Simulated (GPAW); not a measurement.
The system is Sb.

```
Sb
1.0
     3.35453    0.00000    0.00000
    -1.67727    2.90511    0.00000
     0.00000    0.00000    5.47016
Sb
2
Direct
  0.66667 0.33333 0.75000
  0.33333 0.66667 0.25000
```

This isn't the form of Sb at room conditions, which is rhombohedral.

```yaml
Program: GPAW 26.7.0
Task: relaxation of cell and atoms
Functional: PBEsol
Dispersion: D3(BJ)
Potentials_or_basis: PAW data sets generated in the run's folder for this functional
Cutoff: 600 eV
Basis: pw
k_mesh: 7 × 7 × 4
Occupations: fermi-dirac, width 0.05 eV
Spin: no spin polarisation
```

At the start: pressure -4.8 GPa; volume 26.65 Å³/atom.

Problem. Where does the relaxation end?

Solution. Over 6 steps the energy falls by 32.4 meV/atom and the volume is 24.75 Å³/atom (-7.1 %); space group P6_3/mmc (No. 194, to 0.05 Å).

The path:
| step | energy change (eV) | largest force (eV/Å) | pressure (GPa) | volume (Å³) |
| --- | --- | --- | --- | --- |
| 1 | 0.0000 | 0.0000 | -4.83 | 53.31 |
| 2 | -0.0253 | 0.0000 | -3.86 | 52.40 |
| 3 | -0.0640 | 0.0000 | 0.51 | 49.18 |
| 4 | -0.0644 | 0.0000 | 0.00 | 49.50 |
| 5 | -0.0645 | 0.0000 | -0.01 | 49.51 |
| 6 | -0.0648 | 0.0000 | 0.00 | 49.50 |

Final structure:
```
Sb
1.0
     3.28718    0.00000    0.00000
    -1.64359    2.84678    0.00000
     0.00000    0.00000    5.29004
Sb
2
Direct
  0.66667 0.33333 0.75000
  0.33333 0.66667 0.25000
```

Caveat: the real-space grid changes only in steps as the cell moves; pairwise dispersion overbinds metals, which lowers pressure and volume.

The PBEsol+D3(BJ) cell relaxation behind this (2 atoms in its input) needed 97 s (wall time) on one thread of Arm Neoverse V1. The host was shared, so the time is rough.
